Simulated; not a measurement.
Space group Pm-3m (No. 221). a = 2.913 Å, b = 2.913 Å, c = 2.913 Å, α = 90.00°, β = 90.00°, γ = 90.00°
| atom | site | symmetry | x | y | z |
| --- | --- | --- | --- | --- | --- |
| Si | 1b | m-3m | 0.5000 | 0.5000 | 0.5000 |
| Ru | 1a | m-3m | 0.0000 | 0.0000 | 0.0000 |

Equation of state of this SiRu structure (not necessarily the ground state), with shape and atoms relaxed at each volume where symmetry leaves them free. It has no gap at any of these volumes. The calculation used an electronic-structure code, DFT r2SCAN, scalar-relativistic, plane waves, PAW.

Cutoff 500 eV; k points 14×14×14 on the computed 2-atom cell (Γ-centred); Gaussian smearing, width 0.10 eV; no spin polarisation.

| V (Å³/atom) | E − E(largest V) (meV/atom) | P (GPa) |
| --- | --- | --- |
| 11.618 | 9.03 | 20.16 |
| 11.989 | -24.63 | 9.22 |
| 12.360 | -34.93 | 0.00 |
| 12.731 | -25.67 | -7.74 |
| 13.101 | 0.00 | -14.22 |

Q: Fit a third-order Birch–Murnaghan equation to E(V).

A: V0 = 12.36 Å³/atom, B0 = 281 GPa, B0' = 4.9.

Wall time of the runs with 2 atoms in the input, where recorded: r2SCAN single point (4 runs), 3.3 to 4 s each; r2SCAN cell relaxation, 14 s. They ran on one thread of Intel Xeon Platinum 8488C (Sapphire Rapids). This isn't a like-for-like benchmark. The hosts were shared, so the times are rough. The program was a development build.
